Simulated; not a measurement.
# SrC$_{2}$: input, output and frames of a trajectory

Level of theory: DFT PBE, scalar-relativistic, plane waves, PAW. The runs took a 420 eV cutoff, a shifted (0.5, 0.5, 0.5 steps) 2×2×2 mesh and Fermi–Dirac smearing (0.069 eV). The mesh is coarse. No spin polarisation.

18 atoms, starting at 1.02 times the perfect crystal's volume (space group I4/mmm, the cell as given, not relaxed at this level); Langevin thermostat at 800 K (friction 0.005 fs⁻¹), fixed cell; 85 steps of 1 fs. The run is short and not equilibrated.

The calculation finished and met its thresholds.

Time: 81 s on 4 threads of AMD EPYC 9R45 (Zen 5), with other jobs on the host, peak memory 0.89 GiB.

Command:
```bash
dft run input.yaml --threads 4 --pin off --max-ram 5120MiB --backend cpu --events-out ev --progress --plain --runs-dir out
```

Input:
```yaml
crystal:
  lattice:
    - [6.2123217209, 2.070773907, -3.4054046264]
    - [-6.2123217209, 2.070773907, -3.4054046264]
    - [0.0, 4.1415478139, 6.8108092529]
  atoms:
    - { symbol: Sr, position: [0.3333333333, 0.6666666667, 0.0] }
    - { symbol: Sr, position: [0.0, 0.0, 0.0] }
    - { symbol: Sr, position: [0.6666666667, 0.3333333333, 0.0] }
    - { symbol: Sr, position: [0.1666666667, 0.8333333333, 0.5] }
    - { symbol: Sr, position: [0.5, 0.5, 0.5] }
    - { symbol: Sr, position: [0.8333333333, 0.1666666667, 0.5] }
    - { symbol: C, position: [0.1273333333, 0.4606666667, 0.206] }
    - { symbol: C, position: [0.794, 0.794, 0.206] }
    - { symbol: C, position: [0.4606666667, 0.1273333333, 0.206] }
    - { symbol: C, position: [0.9606666667, 0.6273333333, 0.706] }
    - { symbol: C, position: [0.294, 0.294, 0.706] }
    - { symbol: C, position: [0.6273333333, 0.9606666667, 0.706] }
    - { symbol: C, position: [0.0393333333, 0.3726666667, 0.294] }
    - { symbol: C, position: [0.706, 0.706, 0.294] }
    - { symbol: C, position: [0.3726666667, 0.0393333333, 0.294] }
    - { symbol: C, position: [0.8726666667, 0.5393333333, 0.794] }
    - { symbol: C, position: [0.206, 0.206, 0.794] }
    - { symbol: C, position: [0.5393333333, 0.8726666667, 0.794] }
basis:
  ecutwfc: 420
kpoints:
  mp_grid: { grid: [2, 2, 2], shift: [0.5, 0.5, 0.5] }
hamiltonian:
  xc: pbe
scf:
  occupations: { method: fermi_dirac, width: 0.0689 }
  lower_state_search: "off"
  convergence: { dr2_threshold: 1.0e-07 }
output:
  forces: true
  stress: true
md:
  timestep: 1.0
  n_steps: 85
  ensemble: nvt_langevin
  temperature: 800.0
  initial_velocities: maxwell_boltzmann
  seed: 26151
  friction: 0.005
```

Output (its end):
```
...
SCF converged after 7 iterations
Free energy (F): -24275.510642 eV
Harris-Foulkes:  -24275.510642 eV  (|F-HF|=3.32e-8)
Internal energy: -24275.510642 eV  (E = F + TS)
E sigma→0 (E₀):  -24275.510642 eV
Entropy (-TS):   -0.000000 eV (-0.000 meV/atom)
Fermi energy:    5.688286 eV
--- Per-component energies (eV) ---
  E_band       = -689.370966
  E_kinetic    = 2503.901459
  E_local      = -5525.149388  (includes V_loc(G=0)·N_el)
  E_nonlocal   = 1550.084729
  E_hartree    = 1385.962707
  E_xc         = -1607.273872
  E_vxc        = -1672.370853  (∫ρ·V_xc dr)
  E_paw        = -17353.743356  (= ΣΔE_a)
  E_vpaw       = -317.764241  (= ΣTr[D̂ρ^β])
  E_aug_tail   = 0.000070  (compensation charges beyond the density's cutoff)
  E_ewald      = -5229.292991
  E_smearing   = -0.000000  (= −TS)
  E_closure    = -0.000000  (closes the sum)
  Σ components = -24275.510642   (vs F -24275.510642, Δ=0.00e0)
--- Forces (eV/Å), atoms counted from 1 ---
  atom   1  Sr    -0.40011051    -0.41983593    -0.10356053
  atom   2  Sr     0.76021577     0.08647454    -0.28202131
  atom   3  Sr     0.28371466    -0.05065510     0.78034096
  atom   4  Sr    -0.23144276     0.22554730     0.13953835
  atom   5  Sr     0.49593319     0.22404054    -0.25274205
  atom   6  Sr    -0.75763648     0.16015352     0.04291248
  atom   7  C      0.26169711     0.05016754    -1.62786272
  atom   8  C      0.15962056    -0.22550299     0.20377025
  atom   9  C      0.32304601     0.29006246     2.52673778
  atom  10  C      0.21966579     0.20029586    -0.43850269
  atom  11  C     -0.34129062     0.67553133    -2.89378241
  atom  12  C     -0.49014238    -1.15588784     2.01375505
  atom  13  C      0.13718266    -0.13655157     1.41727361
  atom  14  C     -0.22144769    -0.49018872     0.04161334
  atom  15  C     -0.40522464    -0.30656973    -2.77043685
  atom  16  C     -0.40988308     0.05836431     0.31411091
  atom  17  C      0.45186947     0.40522790     2.65730727
  atom  18  C      0.16422631     0.40930994    -1.76888190
  max |Σ_I F_I| component: 4.30e-4 eV/Å
--- Stress (GPa, compression-positive) ---
        0.536011       0.004830      -0.071592
        0.004830       0.186281       0.267677
       -0.071593       0.267677      -0.701081
  P = ⅓ Tr σ = 0.0071 GPa (0.071 kbar)
--- MD trajectory: 85 steps, t = 0.0 → 85.0 fs ---
  final state: T = 813.8 K   F+E_penalty+E_count = -24275.51064165 eV   E_kin = 1.893439 eV
```

Frames along the run (Å, eV/Å; dE is the potential energy from the first frame):

```xyz
18
Lattice="6.212 2.071 -3.405 -6.212 2.071 -3.405 0.000 4.142 6.811" Properties=species:S:1:pos:R:3:forces:R:3 pbc="T T T" time_fs=0.00 dE_eV=0.0000 T_K=756
Sr   -2.071    2.071   -3.405    0.000    0.000    0.000
Sr    0.000    0.000    0.000    0.000    0.000    0.000
Sr    2.071    2.071   -3.405    0.000    0.000    0.000
Sr   -4.142    4.142    0.000    0.000    0.000    0.000
Sr    0.000    4.142    0.000    0.000    0.000    0.000
Sr    4.142    4.142    0.000    0.000    0.000    0.000
C    -2.071    2.071   -0.599    0.000    0.000   -5.757
C     0.000    4.142   -4.005    0.000    0.000   -5.757
C     2.071    2.071   -0.599    0.000    0.000   -5.757
C     2.071    6.212   -0.599    0.000    0.000   -5.757
C     0.000    4.142    2.806    0.000    0.000   -5.757
C    -2.071    6.212   -0.599    0.000    0.000   -5.757
C    -2.071    2.071    0.599    0.000    0.000    5.757
C     0.000    4.142   -2.806    0.000    0.000    5.757
C     2.071    2.071    0.599    0.000    0.000    5.757
C     2.071    6.212    0.599    0.000    0.000    5.757
C     0.000    4.142    4.005    0.000    0.000    5.757
C    -2.071    6.212    0.599    0.000    0.000    5.757
18
Lattice="6.212 2.071 -3.405 -6.212 2.071 -3.405 0.000 4.142 6.811" Properties=species:S:1:pos:R:3:forces:R:3 pbc="T T T" time_fs=8.00 dE_eV=0.1408 T_K=615
Sr   -2.066    2.081   -3.415   -0.049   -0.100   -0.004
Sr   -0.032    0.003    0.009    0.213   -0.025   -0.065
Sr    2.073    2.054   -3.439   -0.052    0.135    0.220
Sr   -4.122    4.148   -0.004   -0.055   -0.135    0.066
Sr   -0.026    4.177    0.035    0.121   -0.223   -0.248
Sr    4.169    4.151   -0.004   -0.102   -0.077   -0.084
C    -2.004    2.051   -0.714   -0.344   -0.312    4.481
C    -0.054    4.128   -4.060    0.222   -0.121    4.012
C     2.068    1.993   -0.650    0.246    0.227    4.352
C     2.117    6.150   -0.676   -0.282   -0.017    3.931
C     0.015    4.187    2.725    0.240   -0.173    5.336
C    -2.118    6.320   -0.640    0.131   -0.775    4.421
C    -2.068    1.955    0.614    0.197    0.555   -4.200
C    -0.021    4.082   -2.736   -0.042    0.370   -3.961
C     2.139    2.018    0.682   -0.344    0.046   -4.415
C     2.041    6.146    0.645    0.206    0.162   -3.955
C     0.098    4.188    4.074   -0.478   -0.215   -5.235
C    -2.129    6.129    0.682    0.171    0.679   -4.653
18
Lattice="6.212 2.071 -3.405 -6.212 2.071 -3.405 0.000 4.142 6.811" Properties=species:S:1:pos:R:3:forces:R:3 pbc="T T T" time_fs=15.00 dE_eV=-0.1470 T_K=722
Sr   -2.059    2.090   -3.427   -0.069   -0.225    0.015
Sr   -0.057    0.009    0.019    0.396   -0.045   -0.273
Sr    2.071    2.044   -3.470   -0.113    0.200    0.379
Sr   -4.107    4.149   -0.008   -0.092   -0.194    0.121
Sr   -0.045    4.199    0.063    0.191   -0.369   -0.288
Sr    4.196    4.152   -0.005   -0.197   -0.093   -0.154
C    -1.952    2.014   -0.697    0.018    0.344   -2.810
C    -0.104    4.126   -4.014    0.055    0.171   -2.482
C     2.059    1.945   -0.588   -0.221    0.145   -2.811
C     2.170    6.079   -0.640    0.224    0.033   -2.614
C     0.021    4.220    2.799   -1.155   -0.189   -8.767
C    -2.144    6.386   -0.570    0.310   -0.013   -1.220
C    -2.069    1.894    0.517   -0.283    0.108    3.193
C    -0.014    4.046   -2.789    0.232    0.238    2.565
C     2.181    1.978    0.634    0.100    0.275    2.817
C     2.015    6.081    0.580   -0.358    0.300    2.569
C     0.157    4.208    3.963    0.759   -0.498    8.912
C    -2.168    6.090    0.641    0.202   -0.188    0.848
18
Lattice="6.212 2.071 -3.405 -6.212 2.071 -3.405 0.000 4.142 6.811" Properties=species:S:1:pos:R:3:forces:R:3 pbc="T T T" time_fs=23.00 dE_eV=0.0109 T_K=654
Sr   -2.047    2.098   -3.443   -0.173   -0.319   -0.077
Sr   -0.071    0.014    0.028    0.483   -0.117   -0.276
Sr    2.065    2.037   -3.505   -0.074    0.296    0.524
Sr   -4.090    4.153   -0.011   -0.095   -0.332    0.223
Sr   -0.064    4.209    0.093    0.201   -0.455   -0.747
Sr    4.231    4.153   -0.012   -0.312   -0.143   -0.155
C    -1.887    2.004   -0.760   -0.635   -0.133    1.803
C    -0.172    4.117   -4.044    0.644   -0.136    2.004
C     2.039    1.891   -0.605    0.367    0.372    2.117
C     2.249    6.000   -0.681   -0.641    0.142    2.053
C    -0.010    4.251    2.699    0.854   -0.627    5.699
C    -2.131    6.453   -0.548    0.274   -0.581    0.346
C    -2.111    1.850    0.496    0.337    0.659   -1.310
C     0.012    4.007   -2.771   -0.215    0.676   -1.877
C     2.211    1.948    0.677   -0.495    0.145   -2.175
C     1.967    6.013    0.579    0.470    0.387   -2.038
C     0.233    4.184    4.032   -1.336   -0.213   -5.240
C    -2.211    6.036    0.648    0.345    0.378   -0.875
18
Lattice="6.212 2.071 -3.405 -6.212 2.071 -3.405 0.000 4.142 6.811" Properties=species:S:1:pos:R:3:forces:R:3 pbc="T T T" time_fs=31.00 dE_eV=0.0579 T_K=654
Sr   -2.038    2.107   -3.454   -0.252   -0.449   -0.050
Sr   -0.085    0.017    0.028    0.565   -0.131   -0.406
Sr    2.048    2.034   -3.537   -0.136    0.225    0.600
Sr   -4.074    4.157   -0.015   -0.184   -0.408    0.327
Sr   -0.078    4.209    0.106    0.200   -0.554   -0.564
Sr    4.258    4.152   -0.012   -0.384   -0.094   -0.207
C    -1.866    1.985   -0.771   -0.545    0.039    0.774
C    -0.229    4.109   -4.029    0.492    0.020    0.001
C     2.008    1.848   -0.578    0.278    0.386    0.899
C     2.308    5.967   -0.675   -0.471    0.130    0.733
C    -0.019    4.243    2.777   -1.007   -0.020   -3.705
C    -2.112    6.508   -0.558   -0.137   -2.056    3.498
C    -2.145    1.827    0.457    0.221    0.547   -0.271
C     0.009    3.996   -2.795    0.095    0.554    0.103
C     2.203    1.939    0.680   -0.329    0.172   -0.990
C     1.918    5.940    0.535    0.333    0.568   -0.638
C     0.249    4.144    3.958    0.497   -0.799    3.993
C    -2.237    5.995    0.659    0.767    1.872   -4.098
18
Lattice="6.212 2.071 -3.405 -6.212 2.071 -3.405 0.000 4.142 6.811" Properties=species:S:1:pos:R:3:forces:R:3 pbc="T T T" time_fs=39.00 dE_eV=0.2474 T_K=659
Sr   -2.036    2.114   -3.462   -0.382   -0.563   -0.239
Sr   -0.104    0.021    0.026    0.611   -0.236   -0.359
Sr    2.028    2.037   -3.558   -0.065    0.093    0.554
Sr   -4.059    4.157   -0.018   -0.147   -0.432    0.427
Sr   -0.087    4.201    0.112    0.060   -0.603   -0.731
Sr    4.272    4.143   -0.012   -0.484   -0.025   -0.125
C    -1.872    1.952   -0.766   -0.055    0.387   -1.535
C    -0.271    4.093   -4.021    0.429    0.067   -0.784
C     1.985    1.811   -0.538   -0.043    0.241   -1.111
C     2.347    5.955   -0.675   -0.129    0.159   -0.177
C    -0.043    4.225    2.733    0.694   -0.650    3.543
C    -2.089    6.525   -0.489    0.868    2.232   -5.756
C    -2.162    1.810    0.431   -0.325    0.279    1.953
C     0.002    4.018   -2.802    0.285    0.430    0.853
C     2.191    1.957    0.686    0.044    0.313    0.927
C     1.853    5.891    0.479    0.168    0.686    0.468
C     0.270    4.082    4.000   -1.180    0.014   -3.123
C    -2.240    5.994    0.570   -0.348   -2.389    5.216
18
Lattice="6.212 2.071 -3.405 -6.212 2.071 -3.405 0.000 4.142 6.811" Properties=species:S:1:pos:R:3:forces:R:3 pbc="T T T" time_fs=46.00 dE_eV=0.8876 T_K=359
Sr   -2.036    2.121   -3.464   -0.409   -0.639   -0.215
Sr   -0.119    0.022    0.021    0.757   -0.221   -0.388
Sr    2.004    2.041   -3.569   -0.075    0.016    0.498
Sr   -4.054    4.152   -0.015   -0.170   -0.441    0.546
Sr   -0.089    4.188    0.115   -0.013   -0.650   -0.736
Sr    4.283    4.139   -0.013   -0.537    0.038   -0.133
C    -1.891    1.936   -0.793   -1.097   -0.062    3.124
C    -0.299    4.089   -4.057    1.521   -0.089    3.530
C     1.970    1.795   -0.568    0.906    1.056    4.521
C     2.374    5.946   -0.695   -1.471    0.013    2.618
C    -0.058    4.179    2.723    0.928   -0.655    4.220
C    -2.054    6.604   -0.557   -0.824   -3.163    4.390
C    -2.180    1.806    0.476    0.728    0.757   -2.722
C     0.013    4.056   -2.776   -0.753    0.422   -3.418
C     2.196    1.986    0.744   -0.893   -0.537   -4.921
C     1.795    5.873    0.469    1.650    0.955   -2.197
C     0.273    4.020    3.996   -1.343    0.308   -3.738
C    -2.234    5.969    0.628    1.096    2.893   -4.978
18
Lattice="6.212 2.071 -3.405 -6.212 2.071 -3.405 0.000 4.142 6.811" Properties=species:S:1:pos:R:3:forces:R:3 pbc="T T T" time_fs=54.00 dE_eV=0.8329 T_K=308
Sr   -2.038    2.129   -3.463   -0.502   -0.703   -0.287
Sr   -0.127    0.024    0.020    0.778   -0.166   -0.421
Sr    1.981    2.042   -3.579    0.017   -0.103    0.499
Sr   -4.047    4.145   -0.006   -0.067   -0.285    0.436
Sr   -0.090    4.173    0.108    0.022   -0.528   -0.546
Sr    4.288    4.135   -0.024   -0.635    0.071   -0.069
C    -1.966    1.902   -0.740    0.429    0.599   -4.294
C    -0.293    4.063   -4.020   -0.492   -0.180   -4.709
C     1.987    1.806   -0.486   -1.201   -0.984   -7.834
C     2.354    5.952   -0.650    1.324    0.400   -2.835
C    -0.048    4.089    2.772   -1.122    0.403   -4.192
C    -2.046    6.620   -0.497    0.603    2.477   -6.161
C    -2.180    1.826    0.449   -0.680    0.140    4.535
C     0.002    4.113   -2.851    1.243    0.389    4.843
C     2.170    2.006    0.664    1.189    1.433    7.649
C     1.796    5.882    0.434   -1.171    0.544    3.228
C     0.240    3.980    3.942    0.817   -0.420    4.488
C    -2.198    6.052    0.537   -0.552   -3.086    5.670
18
Lattice="6.212 2.071 -3.405 -6.212 2.071 -3.405 0.000 4.142 6.811" Properties=species:S:1:pos:R:3:forces:R:3 pbc="T T T" time_fs=62.00 dE_eV=0.9815 T_K=234
Sr   -2.041    2.136   -3.461   -0.482   -0.718   -0.334
Sr   -0.140    0.021    0.014    0.921   -0.016   -0.360
Sr    1.967    2.046   -3.583    0.018   -0.105    0.467
Sr   -4.037    4.140    0.004   -0.092   -0.240    0.531
Sr   -0.089    4.155    0.102    0.143   -0.321   -0.673
Sr    4.289    4.131   -0.039   -0.703    0.111    0.004
C    -2.009    1.896   -0.793   -0.804    0.290    3.892
C    -0.285    4.058   -4.081    1.553    0.361    3.738
C     1.974    1.808   -0.580    0.831    1.320    5.263
C     2.354    5.972   -0.679   -1.314    0.126    2.625
C    -0.054    4.018    2.704    1.185   -0.238    5.853
C    -2.014    6.692   -0.588   -1.030   -2.955    3.586
C    -2.215    1.875    0.512    0.766    0.336   -3.594
C     0.048    4.181   -2.809   -0.953   -0.358   -3.484
C     2.180    2.040    0.749   -0.849   -0.882   -5.706
C     1.799    5.921    0.497    1.367    0.668   -2.264
C     0.234    3.926    4.033   -1.390    0.562   -5.483
C    -2.187    6.079    0.584    0.833    2.060   -4.060
18
Lattice="6.212 2.071 -3.405 -6.212 2.071 -3.405 0.000 4.142 6.811" Properties=species:S:1:pos:R:3:forces:R:3 pbc="T T T" time_fs=70.00 dE_eV=0.5727 T_K=504
Sr   -2.049    2.141   -3.465   -0.469   -0.619   -0.231
Sr   -0.146    0.014    0.004    0.945    0.079   -0.379
Sr    1.950    2.043   -3.593    0.102   -0.106    0.558
Sr   -4.025    4.132    0.020   -0.132   -0.130    0.353
Sr   -0.088    4.129    0.095    0.353   -0.117   -0.336
Sr    4.286    4.129   -0.050   -0.765    0.140    0.005
C    -2.046    1.914   -0.709    0.657    0.277   -5.363
C    -0.234    4.085   -4.025   -0.463   -0.598   -3.415
C     1.979    1.857   -0.513   -0.879   -0.535   -5.218
C     2.317    6.005   -0.631    0.951    0.267   -2.271
C    -0.030    3.946    2.816   -1.853    0.853   -9.155
C    -2.007    6.675   -0.593   -0.277    0.034   -2.186
C    -2.219    1.928    0.480   -0.516    0.203    5.407
C     0.079    4.252   -2.858    0.821    0.296    3.623
C     2.169    2.048    0.662    0.860    0.872    4.999
C     1.842    6.000    0.503   -1.035    0.310    2.507
C     0.202    3.885    3.958    1.738   -0.145    9.153
C    -2.162    6.150    0.513   -0.036   -1.081    1.946
18
Lattice="6.212 2.071 -3.405 -6.212 2.071 -3.405 0.000 4.142 6.811" Properties=species:S:1:pos:R:3:forces:R:3 pbc="T T T" time_fs=77.00 dE_eV=0.0482 T_K=710
Sr   -2.054    2.146   -3.471   -0.431   -0.509   -0.268
Sr   -0.147    0.011    0.001    0.847    0.083   -0.220
Sr    1.931    2.040   -3.605    0.206   -0.048    0.678
Sr   -4.017    4.119    0.042   -0.127    0.008    0.275
Sr   -0.086    4.105    0.092    0.440    0.090   -0.500
Sr    4.275    4.125   -0.058   -0.807    0.118    0.099
C    -2.046    1.959   -0.734   -0.458    0.279    2.825
C    -0.196    4.114   -4.052    0.726    0.074    1.681
C     1.980    1.915   -0.565    0.226    0.453    1.828
C     2.312    6.048   -0.630   -0.298    0.302    0.885
C    -0.041    3.917    2.752    0.986    0.238    5.248
C    -2.016    6.644   -0.670   -0.522   -0.861    0.216
C    -2.240    1.984    0.557    0.730   -0.074   -2.890
C     0.122    4.314   -2.824   -0.561   -0.595   -1.424
C     2.180    2.088    0.701   -0.293   -0.275   -2.122
C     1.858    6.088    0.557    0.151    0.132   -0.813
C     0.199    3.859    4.082   -1.002    0.676   -5.253
C    -2.124    6.186    0.505    0.186   -0.091   -0.246
18
Lattice="6.212 2.071 -3.405 -6.212 2.071 -3.405 0.000 4.142 6.811" Properties=species:S:1:pos:R:3:forces:R:3 pbc="T T T" time_fs=85.00 dE_eV=-0.2489 T_K=814
Sr   -2.055    2.154   -3.482   -0.400   -0.420   -0.104
Sr   -0.153    0.005    0.006    0.760    0.086   -0.282
Sr    1.909    2.045   -3.613    0.284   -0.051    0.780
Sr   -4.009    4.106    0.073   -0.231    0.226    0.140
Sr   -0.081    4.082    0.084    0.496    0.224   -0.253
Sr    4.264    4.124   -0.070   -0.758    0.160    0.043
C    -2.067    2.022   -0.687    0.262    0.050   -1.628
C    -0.125    4.151   -4.031    0.160   -0.226    0.204
C     1.984    2.004   -0.592    0.323    0.290    2.527
C     2.310    6.118   -0.592    0.220    0.200   -0.439
C    -0.036    3.904    2.850   -0.341    0.676   -2.894
C    -2.043    6.586   -0.741   -0.490   -1.156    2.014
C    -2.223    2.044    0.546    0.137   -0.137    1.417
C     0.141    4.374   -2.817   -0.221   -0.490    0.042
C     2.179    2.122    0.693   -0.405   -0.307   -2.770
C     1.888    6.192    0.586   -0.410    0.058    0.314
C     0.157    3.859    4.062    0.452    0.405    2.657
C    -2.082    6.202    0.490    0.164    0.409   -1.769
```